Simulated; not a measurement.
**Property card for Nb₂O₅**

The calculation used DFT PBEsol, scalar-relativistic, plane waves, PAW.

Plane waves to 420 eV, a k mesh through Γ of 8×8×8 on the computed 7-atom cell and Gaussian smearing (0.02 eV); no spin polarisation.

The structure is relaxed at this level of theory with its symmetry kept. Whether it is the stable form of this composition wasn't checked.

```cif
data_structure
_symmetry_space_group_name_H-M 'C2/m'
_symmetry_Int_Tables_number 12
_cell_length_a 12.8682
_cell_length_b 3.8204
_cell_length_c 3.9583
_cell_angle_alpha 90.000
_cell_angle_beta 90.661
_cell_angle_gamma 90.000
_cell_volume 194.59
loop_
_atom_site_label
_atom_site_type_symbol
_atom_site_symmetry_multiplicity
_atom_site_Wyckoff_symbol
_atom_site_fract_x
_atom_site_fract_y
_atom_site_fract_z
_atom_site_occupancy
Nb1 Nb 4 i 0.35338 0.50000 0.93762 1
O1 O 4 i 0.35114 0.50000 0.48675 1
O2 O 2 a 0.00000 0.00000 0.00000 1
O3 O 4 i 0.18485 0.50000 0.00376 1
```

```json
{
  "Space group": "C2/m (No. 12)",
  "Volume per atom": "13.90 Å³",
  "Formation energy from the elements' standard states (uncorrected)": "-2.699 eV/atom",
  "Kohn–Sham band gap": "2.17 eV, indirect from L2 to Y2",
  "Löwdin character of the top 1 eV of the valence band": "O 2p 96 %",
  "Löwdin character of the lowest 1 eV of the conduction band": "Nb 4d 82 %, O 2p 13 %",
  "Electron masses at the edge by Cartesian direction of the standard setting (m_e; degenerate bands sorted by energy; no spin-orbit coupling)": "x: 1.8; y: 0.43; z: 0.46",
  "Hole masses at the edge by Cartesian direction of the standard setting (m_e; degenerate bands sorted by energy; no spin-orbit coupling)": "x: 3.7; y: 2.9; z: 1.0",
  "Electronic dielectric constant xx, yy, zz of the standard setting (independent particles)": "5.4, 5.3, 6.5",
  "Bader charges (e)": "Nb (2 in the cell) 2.75, O (2 in the cell) -1.03, O (1 in the cell) -1.09, O (2 in the cell) -1.17"
}
```

Time and hardware: 13 of the runs behind this took 1 s to 4 min of wall time each (median 35 s), on 2 to 4 threads of AMD EPYC 9R45 (Zen 5) or Intel Xeon at 2.7 GHz (where recorded). For example: PBEsol fixed-volume relaxation (7 runs), 33 to 50 s each on 2 threads; PBEsol single point, 44 s on 2 threads; PBEsol cell relaxation, 2.4 min on 2 threads. The times give a sense of scale, and aren't a controlled comparison. Some hosts were shared, so the times are rough. The program was a development build.
